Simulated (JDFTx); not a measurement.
MnSe under changes of volume

One of the cells (24.642 Å³/atom); the others are scaled copies at fixed shape and fractional positions:

```xyz
2
Lattice="0.0000 2.9100 2.9100 2.9100 0.0000 2.9100 2.9100 2.9100 0.0000" Properties=species:S:1:pos:R:3 pbc="T T T"
Se    4.3650    4.3650    4.3650
Mn    0.0000    0.0000    0.0000
```

| Property | Result |
| --- | --- |
| Program | JDFTx 1.7.0 (patched build) |
| Functional | PBEsol |
| Potentials or basis | PseudoDojo-SR-PBEsol-0.4.1-standard with smoothed tails |
| Cutoff | 1306 eV |
| Density cutoff | 10449 eV |
| k mesh | 8 × 8 × 8 |
| Occupations | fermi-dirac, width 0.05 eV |
| Spin | collinear spin, ferromagnetic start |
| Starting moments | [0.0, 4.0] μB |

| volume (Å³/atom) | energy over the lowest point (meV/atom) | pressure (GPa) | moment (μB per cell) |
| --- | --- | --- | --- |
| 23.164 | 14.59 | 2.9 | 4.76 |
| 23.656 | ? | ? | ? |
| 24.149 | 1.58 | 1.0 | 4.87 |
| 24.642 | 0.00 | 0.0 | 4.89 |
| 25.135 | 1.22 | -0.9 | 4.93 |
| 25.628 | 4.54 | -1.6 | 4.96 |
| 26.121 | 10.28 | -2.4 | 4.98 |

Question: What does the run at 23.656 Å³/atom give?

Answer: Energy over the lowest point 6.58 meV/atom; pressure 2.0 GPa; moment 4.83 μB per cell.

Worked out: A Birch-Murnaghan fit of order 3 (a polynomial in V^(-2/3)) to the other rows has its minimum at 24.67 Å³/atom with B0 = V·E''(V) = 44 GPa and B' = 5.6. It gives 6.33 meV/atom at 23.656 Å³/atom, against the run's 6.58, and -dE/dV = 2.1 GPa, against 2.0. A parabola through the other rows of the moment, of slope 0.0985 μB per Å³/atom there, gives 4.81 μB, against the run's 4.83.

Energies are extrapolated to zero smearing.

Caveats: a cell with one magnetic atom can't hold antiferromagnetic order, which such compounds often take.

Timing: 7 timed runs behind this (PBEsol equation of state; inputs of 2 atoms) needed 7.4 to 8.3 min of wall time each (median 8 min), on one thread of Arm Neoverse V2. Launch command: `jdftx -c 1 -i MnSe.in -o MnSe.out`. The hosts were shared with other jobs, which can slow a run.
